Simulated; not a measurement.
Structure: LaC3O6H3 (R3m) from a database structure, at its r2SCAN minimum. It is trigonal, R3m (No. 160); conventional cell a = 10.728 Å, c = 4.171 Å, 10.66 Å³ an atom. Around La lie 9 O at 2.51–2.63 Å; around H lie 1 C at 1.10 Å; around C lie 1 H at 1.10 Å and 2 O at 1.25–1.27 Å; around O lie 1 C at 1.25 Å and 1 La at 2.51 Å; around O lie 1 C at 1.27 Å and 2 La at 2.61–2.63 Å.

3 runs of the program on this cell differ in the functional (and in the settings that go with it). Levels are in eV from each run's valence top; v1 is the last filled band, c1 the first empty one.

Run A, mean stress 0.0 GPa (compression positive):
```
point     v2     v1    c1    c2
    Γ  -0.82  -0.64  5.12  5.23
    L  -0.02  -0.01  4.92  5.14
    T  -0.04  -0.04  4.75  4.75
   P₀  -0.09  -0.09  5.06  5.06
```

Run B, mean stress -0.9 GPa (compression positive):
```
point     v2     v1    c1    c2
    Γ  -0.88  -0.49  7.20  7.27
    L  -0.03   0.00  6.55  6.92
    T  -0.05  -0.05  6.12  6.12
   P₀  -0.08  -0.08  6.74  6.74
```

Run C, mean stress -0.9 GPa (compression positive):
```
point     v2     v1    c1    c2
    Γ  -0.88  -0.49  8.00  8.06
    L  -0.03   0.00  7.34  7.71
    T  -0.05  -0.05  6.89  6.89
   P₀  -0.08  -0.08  7.53  7.53
```

Problem. Match the runs to r2SCAN, HSE06, PBE0.

Solution. A is r2SCAN, B is HSE06, C is PBE0. In order of the gap: r2SCAN 4.75, HSE06 6.12, PBE0 6.89 eV. The stress vanishes for r2SCAN, which relaxed the cell.

The values are computed, spin-unpolarised, and not measurements.

Spin-orbit coupling is left out.

The stress of a hybrid is loosely converged in these runs.

The meshes of the hybrids are coarse, so their gaps aren't converged to the digits shown.

Wall time of the runs with 13 atoms in the input: r2SCAN single point, 3.9 s; PBE band structure, 4 s; r2SCAN relaxation, 15 s; PBE relaxation, 20 s; PBE0 single point, 41 s; HSE06 single point, 48 s. They ran on one NVIDIA H100 GPU, with 2 threads of AMD EPYC 7R13 (Zen 3). The times give a sense of scale, and aren't a controlled comparison. The hosts were shared, so the times are rough. The program was a development build.
